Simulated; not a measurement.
SrIr2 (Fd-3m): electronic heat capacity and spin susceptibility from the density of states

Theory: DFT PBE, scalar-relativistic, plane waves, PAW.

Plane waves to 420 eV, a k mesh through Γ of 8×8×8 on the computed 6-atom cell and Gaussian smearing (0.10 eV); no spin polarisation.

Relaxed cell: Fd-3m, a = 7.745 Å, b = 7.745 Å, c = 7.745 Å, α = 90.00°, β = 90.00°, γ = 90.00°, 6 atoms in the primitive cell. Whether it is the stable form of this composition wasn't checked.

The density of states at the Fermi level is 7.790 states/eV in the cell of 6 atoms (2 formula units; both spins, tetrahedra on a 12×12×12 mesh).

What Sommerfeld coefficient and Pauli susceptibility does this give?

Per formula unit N(E_F) = 3.895 states/eV. γ = (π²/3) k_B² N(E_F) N_A = 2.357 mJ/(mol K²) per state/eV, so γ = 9.2 mJ/(mol K²), a mole of formula units. χ_P = μ_B² N(E_F) N_A = 3.23×10⁻⁵ emu/mol per state/eV gives 12.6×10⁻⁵ emu/mol. This is the bare band result: a measured γ of the same phase is as a rule larger by a factor 1 + λ from phonons and spin fluctuations, the spin part of χ is larger by the Stoner factor, and a measured χ also holds orbital and core terms. N(E_F) at one energy is sensitive to the mesh where the density of states has sharp peaks.

Spin-orbit coupling is left out, which matters for the bands of heavy elements.

Time and hardware: the PBE single point behind this (6 atoms in its input) needed 85 s of wall time on one thread (processor not recorded). The program was a development build.
